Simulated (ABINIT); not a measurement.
TiSeS, 3 atoms in the cell. The structure is trigonal, space group P3m1 (No. 156). Conventional cell: a = 3.372 Å, b = 3.372 Å, c = 5.680 Å, α = 90.00°, β = 90.00°, γ = 120.00°. Around Se (site symmetry 3m) lie 3 Ti at 2.52 Å. Ti (site symmetry 3m) is surrounded by 3 S at 2.37 Å and 3 Se at 2.52 Å. S (site symmetry 3m) has 3 Ti at 2.37 Å as nearest neighbours. The cell comes from a database or a generator and needn't be the stable form of this composition. The cell isn't the ideal one: cell relaxed.

* Program: ABINIT 10.8.3 (patched build)
* Task: single point
* Functional: LDA
* Potentials or basis: PseudoDojo NC SR LDA v0.4.1 standard
* Cutoff: 1170 eV
* k mesh: 7 × 7 × 4
* Occupations: fermi-dirac, width 0.05 eV
* Spin: no spin polarisation

Potentials or basis: PseudoDojo NC SR LDA v0.4.1 standard.

Run with:

```console
$ mpirun --bind-to none -np 4 abinit run.abi > log 2>&1
```

Hardware: 4 MPI ranks on Arm Neoverse V2 (shared host).

**Question.** Estimate the wall time of this run.

**Answer.** Wall time 40 s on 4 MPI ranks on Arm Neoverse V2, on a shared host, peak memory 0.28 GiB a rank. Counts: scf iterations 16, mpi ranks 4, k points 28, bands 21, plane waves 5106.
